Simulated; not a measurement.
Al$_{2}$Zn: how the free axis answers a strain

Al$_{2}$Zn, P-3m1, a = 2.821 Å, c = 7.022 Å. The structure is a Materials Project entry; whether it is the stable form wasn't checked. The program: PBE, PAW, 420 eV, Γ-centred 18×18×6 mesh on 3 atoms, Gaussian smearing 0.10 eV; no spin polarisation. Series: biaxial strain in the a-b plane, c and atoms relaxed; x is the strain in per cent. y is the change of c in per cent of 7.022 Å.

| x (%) | y (%) |
| --- | --- |
| -3.0 | ? |
| -2.0 | 1.62 |
| -1.0 | 0.81 |
| 0.0 | 0.00 |
| 1.0 | -1.37 |
| 2.0 | -3.60 |
| 3.0 | -4.34 |

**Question.** Fit y = c1 x + c2 x² to the other rows, say what c1 measures, and predict the missing y.

**Answer.** Least squares on the rows shown. y = −1.144 x − 0.1449 x². With no stress along c, c1 = −2C13/C33 = -1.144. With a term in x³ added, the coefficient of x becomes -1.463, 28 % more, which shows how far this figure hangs on the form. At x = -3.0 the fit asked for gives 2.13 %. The run gave 2.14 %, so the fit is 0.01 % too low, within the rms miss on the fitted rows (0.39 %): the form describes this series only roughly.

Wall times with 3 atoms in the input, where recorded: PBE single point, 5.5 s; PBE cell relaxation (6 runs), 20 to 52 s each. They ran on one thread (processor not recorded). The times give a sense of scale, and aren't a controlled comparison. The program was a development build.
